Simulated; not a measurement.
# ZrO2: response to strain, part 2 of 2

ZrO2 is deformed so: equal xx and yy strain of +3 %. What stress and forces result, by LAPW, PAW and all-electron datasets made for the crystal?

DFT PBE; a database cell (COD). «Crystal datasets» are all-electron PAW datasets made for this crystal.

## 5. Datasets made for this crystal

Input file input.yaml:

```yaml
crystal:
  lattice:
    - [3.703983, 0.0, 0.0]
    - [0.0, 3.703983, 0.0]
    - [0.0, 0.0, 5.177]
  atoms:
    - { symbol: Zr, position: [0.0, 0.0, 0.0] }
    - { symbol: Zr, position: [0.5, 0.5, 0.5] }
    - { symbol: O, position: [0.0, 0.5, 0.203] }
    - { symbol: O, position: [0.0, 0.5, 0.703] }
    - { symbol: O, position: [0.5, 0.0, 0.297] }
    - { symbol: O, position: [0.5, 0.0, 0.797] }
kpoints:
  mp_grid: { grid: [6, 6, 4] }
scf:
  occupations: { method: fermi_dirac, width: 0.01 }
hamiltonian:
  xc: pbe
  pseudopotentials: { kind: all_electron, datasets: crystal }
output:
  forces: true
  stress: true
  eigenvalues: true
  efg: { contact_densities: true }
```

Command:

```
$ dft run input.yaml --threads 2 --pin off --max-ram 6144MiB --backend cpu --events-out ev --progress --plain --runs-dir out
```

Output:

```text
hamiltonian.pseudopotentials.datasets: crystal makes datasets for this crystal and solves the spheres of its atoms anew in each pass: cutoff 380.0 eV, the density's 1520.0 eV; for an error of 0.50 meV an atom under PBE, 3.0 meV for the cell; an energy difference from a run of another recipe may be off by several times the error for the cell, under r2SCAN by more, where some 0.1 meV an atom stays at smaller errors; O in spheres of 1.005 Å, 6 of its electrons in bands; Zr in spheres of 1.122 Å, 12 of its electrons in bands
Zr: output.efg is read without spin–orbit coupling, which moves field gradients at and beside such atoms by some per cent and up to a factor of two; PAW files take it under magnetization.noncollinear and magnetization.spin_orbit
Engine: dft
Pseudopotentials: kind: all_electron
Pseudopotential: Zr, paw, valence charge 12, recommended cutoff 380 eV (normal), Koelling and Harmon's equation, gaussian nucleus
Pseudopotential: O, paw, valence charge 6, recommended cutoff 380 eV (normal), Koelling and Harmon's equation, gaussian nucleus
Functional definition: PBE
  parameter kappa = 0.804
  parameter beta = 0.06672455060314922
  exchange = pbe_x(kappa = kappa, mu = beta*pi^2/3)
  correlation = pbe_c(beta = beta)
Crystal: 6 atoms, lattice volume = 71.026 Å³
Basis set: ecut = 380 eV, 1205 PW (Γ), exchange–correlation on 48×48×72 points (8 copies of the dense FFT grid, shifted against one another)
Bands: 30, of which v1, the nominal top of the filled ones, is band 24 counted from 1 (23 counted from 0)
Symmetry: 16 space group operations
Space group: P42/nmc (ITA 137), of the structure as read, at distance tolerance 4.1e-5 Å
k-points: 30 of 144
Non-local potential: Zr, projectors of the file, l = 0: 2, l = 1: 2, l = 2: 1
Non-local potential: O, projectors of the file, l = 0: 1, l = 1: 2
PAW form: soft (Blöchl's): semilocal exchange-correlation on the pseudo side does not see the compensation charge
PAW one-centre angular grid: Zr, 590 points (default); XC on its mesh's 1823 points in the sphere
PAW one-centre angular grid: O, 110 points (default); XC on its mesh's 1947 points in the sphere
Initial density: superposition of atomic densities (neutral atoms: chi_scale 0, normalization atom)
Initial wavefunctions: pseudopotential atomic-orbital guess
Functional: x = pbe(κ = 0.804, μ = 0.2195149727645171), c = pbe(β = 0.06672455060314922)
iter 1 solved again at ethr=6.70e-2 eV; its pass at ethr=1.00e-1 eV (dr2=3.22e1 eV) is discarded
SCF iter   1: F=—  HF=-204066.299453 eV  |F-HF|=—  |Δ(HF+E_count)|=         —  Δρ=2.05e-1  dr2=3.20e1  ethr=6.70e-2  ⟨swp⟩=2.0  Hψ=4275  notcnv=0
preconditioner: auto → Resta (q_TF=auto, 2.556 Å⁻¹)  ε∞=3.6  [insulator: Δε(μ)=7.158 eV  Ē_g=18.203 eV  σ=0.010 eV  W_gap=1.00  n_scr=20 (ndim 8)  ℏωp=29.2 eV  f_vac=0.000  D(μ)=0.00/eV (n_scr^D=0)  ε∞_Penn≈3.6]
iter 2 solved again at ethr=2.27e-3 eV; its pass at ethr=6.66e-2 eV (dr2=1.09e0 eV) is discarded
SCF iter   2: F=—  HF=-204058.386465 eV  |F-HF|=—  |Δ(HF+E_count)|=    7.91e0  Δρ=6.27e-2  dr2=1.09e0  ethr=2.27e-3  ⟨swp⟩=3.1  Hψ=4404  notcnv=0  defer=9
SCF iter   3: F=—  HF=-204058.062351 eV  |F-HF|=—  |Δ(HF+E_count)|=   3.24e-1  Δρ=2.86e-2  dr2=3.92e-1  ethr=2.27e-3  ⟨swp⟩=3.3  Hψ=2118  notcnv=0  defer=7
SCF iter   4: F=—  HF=-204058.027396 eV  |F-HF|=—  |Δ(HF+E_count)|=   3.50e-2  Δρ=5.09e-3  dr2=1.32e-2  ethr=8.18e-4  ⟨swp⟩=3.5  Hψ=2005  notcnv=0  defer=18
SCF iter   5: F=—  HF=-204058.037461 eV  |F-HF|=—  |Δ(HF+E_count)|=   1.01e-2  Δρ=1.43e-3  dr2=1.45e-3  ethr=2.74e-5  ⟨swp⟩=4.3  Hψ=2559  notcnv=0  defer=33
SCF iter   6: F=—  HF=-204058.038226 eV  |F-HF|=—  |Δ(HF+E_count)|=   7.66e-4  Δρ=5.39e-4  dr2=2.67e-4  ethr=3.02e-6  ⟨swp⟩=4.0  Hψ=2484  notcnv=0  defer=15
SCF iter   7: F=—  HF=-204058.038404 eV  |F-HF|=—  |Δ(HF+E_count)|=   1.78e-4  Δρ=1.16e-4  dr2=1.38e-5  ethr=5.57e-7  ⟨swp⟩=3.2  Hψ=2101  notcnv=0  defer=8
SCF iter   8: F=—  HF=-204058.038412 eV  |F-HF|=—  |Δ(HF+E_count)|=   7.53e-6  Δρ=6.00e-5  dr2=2.98e-6  ethr=2.88e-8  ⟨swp⟩=3.1  Hψ=1925  notcnv=0  defer=3
SCF iter   9: F=-204058.038412 eV  HF=-204058.038412 eV  |F-HF|=3.08e-8  |Δ(HF+E_count)|=   6.94e-7  Δρ=1.19e-5  dr2=8.62e-8  ethr=6.21e-9  ⟨swp⟩=4.0  Hψ=2146  notcnv=0
SCF 1 converged in 9 iterations: F = -204058.038409 eV  dr2 = 8.62e-8
  Residual-converged pass: ⟨swp⟩=4.9  Hψ=2945  notcnv=0  max |occ|·‖R‖ = 6.6e-6 eV (tolerance 6.7e-6 eV)  dr2=9.62e-8  dr2_onsite=3.78e-8  max |Δocc| = 0.0e0
SCF converged after 9 iterations
Free energy (F): -204058.038409 eV
Harris-Foulkes:  -204058.038409 eV  (|F-HF|=3.08e-8)
Internal energy: -204058.038409 eV  (E = F + TS)
E sigma→0 (E₀):  -204058.038409 eV
Past the cutoff: the bands carry plane waves up to 1.75 times it, of which those up to 1.5 times it add -0.000111 eV an atom, each by itself; the spheres take 0.000116 eV an atom off the energy for waves past 1.75 times it
By the cutoff:   a pressure is off by up to 0.006 GPa (1.2 times the spheres' own share and the shells' term, over an atom's volume, and 0.004 GPa: a bound that held against runs at twice the plane waves)
Past the cutoffs: a stress includes 0.0013 GPa for waves and charges beyond them, in addition to the slope of what the spheres take
In the spheres:  the bands' charges fall short by 1.4e-6 e at most (sound up to 1e-3)
Fermi energy:    13.559118 eV
--- Per-component energies (eV) ---
  The terms above E_closure are by the made datasets' own strengths, without shells solved beside the bands.
--- Forces (eV/Å), atoms counted from 1 ---
  atom   1  Zr     0.00000000     0.00000000     0.00000000
  atom   2  Zr     0.00000000     0.00000000    -0.00000000
  atom   3  O     -0.00000000     0.00000000    -0.20315340
  atom   4  O     -0.00000000     0.00000000    -0.20315340
  atom   5  O      0.00000000     0.00000000     0.20315340
  atom   6  O      0.00000000     0.00000000     0.20315340
  max |Σ_I F_I| component: 5.55e-17 eV/Å
--- Stress (GPa, compression-positive) ---
      -12.253483       0.000000      -0.000000
        0.000000     -12.253483       0.000000
       -0.000000       0.000000      -0.406232
  P = ⅓ Tr σ = -8.3044 GPa (-83.044 kbar)
--- PAW observables at the nuclei: V_zz in 10²¹ V/m², potentials from the cell's mean, atoms counted from 1 ---
  atom   1  Zr V_zz =    +5.636586   η = 0.0000   by run symmetry: allowed
            electrostatic potential = -5924.945136 V   contact ρ = 490592.930095 e/Å³
  atom   2  Zr V_zz =    +5.636586   η = 0.0000   by run symmetry: allowed
            electrostatic potential = -5924.945136 V   contact ρ = 490592.930095 e/Å³
  atom   3  O  V_zz =    -1.162417   η = 0.8221   by run symmetry: allowed
            electrostatic potential = -627.700207 V   contact ρ = 2157.499277 e/Å³
  atom   4  O  V_zz =    -1.162417   η = 0.8221   by run symmetry: allowed
            electrostatic potential = -627.700207 V   contact ρ = 2157.499276 e/Å³
  atom   5  O  V_zz =    -1.162417   η = 0.8221   by run symmetry: allowed
            electrostatic potential = -627.700207 V   contact ρ = 2157.499277 e/Å³
  atom   6  O  V_zz =    -1.162417   η = 0.8221   by run symmetry: allowed
            electrostatic potential = -627.700207 V   contact ρ = 2157.499276 e/Å³
--- Band table (eV; the first three rows and the last of 30) ---
  k-point 0: bands = ["-36.1264", "-36.0841", "-14.5137", "-14.0966", "-14.0966", "-14.0102", "-13.9673", "-13.9673", "-5.7322", "-4.6451", "-4.0308", "-3.6728", "6.8738", "7.2450", "7.3941", "7.3941", "9.2111", "9.2111", "10.3494", "10.3494", "11.3636", "11.4395", "11.4395", "11.7300", "15.3066", "15.9010", "16.4380"]
  k-point 1: bands = ["-36.1202", "-36.0903", "-14.4471", "-14.0921", "-14.0778", "-14.0778", "-13.9863", "-13.9863", "-5.5008", "-4.5180", "-4.3083", "-3.8299", "7.3920", "7.5422", "7.5422", "7.7925", "8.7002", "8.7002", "10.4516", "10.7594", "10.7594", "10.8708", "11.4880", "11.4880", "15.4629", "16.1242", "16.3368"]
  k-point 2: bands = ["-36.1052", "-36.1052", "-14.2772", "-14.2772", "-14.0350", "-14.0350", "-14.0295", "-14.0295", "-4.9253", "-4.9253", "-4.1902", "-4.1902", "7.8957", "7.8957", "8.1097", "8.1097", "8.7591", "8.7591", "9.2009", "9.2009", "11.0448", "11.0448", "11.5367", "11.5367", "15.8715", "15.8715", "16.4891"]
  k-point 29: bands = ["-36.0833", "-36.0833", "-14.3459", "-14.3459", "-14.3459", "-14.3459", "-14.1292", "-14.1292", "-4.1632", "-4.1632", "-4.1632", "-4.1632", "7.6255", "7.6255", "7.9283", "7.9283", "9.9551", "9.9551", "9.9551", "9.9551", "10.1755", "10.1755", "11.4956", "11.4956", "16.3433", "16.3433", "16.9524"]
```

Wall time 8.4 s (2 threads of Arm Neoverse V1, shared host); peak memory 0.6 GiB.

This run gives: pressure -8.30 GPa; gap on the k mesh 3.51 eV; largest force 0.203 eV/Å; Vzz Zr1 5.64 (η = 0.00), O3 -1.16 (η = 0.82) (10²¹ V/m²).

## 6. Stress and forces compared

Stress (GPa, compression positive):

```tsv
method	xx	yy	zz	yz	xz	xy
LAPW	-12.26	-12.26	-0.41	0.00	0.00	0.00
PAW	-12.24	-12.24	-0.40	0.00	0.00	0.00
crystal datasets	-12.25	-12.25	-0.41	0.00	0.00	0.00
```

Forces (eV/Å):

```tsv
atom	LAPW x	LAPW y	LAPW z	PAW x	PAW y	PAW z	crystal datasets x	crystal datasets y	crystal datasets z
Zr1	0.000	0.000	0.000	0.000	0.000	0.000	0.000	0.000	0.000
Zr2	0.000	0.000	0.000	0.000	0.000	0.000	0.000	0.000	0.000
O3	0.000	0.000	-0.204	0.000	0.000	-0.202	0.000	0.000	-0.203
O4	0.000	0.000	-0.204	0.000	0.000	-0.202	0.000	0.000	-0.203
O5	0.000	0.000	0.204	0.000	0.000	0.202	0.000	0.000	0.203
O6	0.000	0.000	0.204	0.000	0.000	0.202	0.000	0.000	0.203
```

| method | pressure (GPa) | gap on the k mesh (eV) | largest force (eV/Å) | Vzz Zr1 (10²¹ V/m²) | Vzz O3 (10²¹ V/m²) | SCF cycles, all passes |
| --- | --- | --- | --- | --- | --- | --- |
| LAPW | -8.31 | 3.51 | 0.204 | – | – | 10 |
| PAW | -8.30 | 3.51 | 0.202 | 5.62 | -1.18 | 6 |
| crystal datasets | -8.30 | 3.51 | 0.203 | 5.64 | -1.16 | 9 |

## 7. What came out

This closing draws on all 2 parts.

```
                                 quantity                                              value
                                 pressure  LAPW -8.31, PAW -8.30, crystal datasets -8.30 GPa
largest shear or deviatoric stress (LAPW)                                           7.90 GPa
```

**Reading.** The largest part of the stress beyond the pressure is 7.90 GPa in size, in the zz component; the atoms are carried along and not relaxed. No run of the undeformed cell stands beside it, so the pressure holds what the given cell had before the change. PAW: stress within 0.02 GPa of LAPW, forces within 1 meV/Å. Crystal datasets: stress within 0.01 GPa of LAPW, forces within 1 meV/Å.
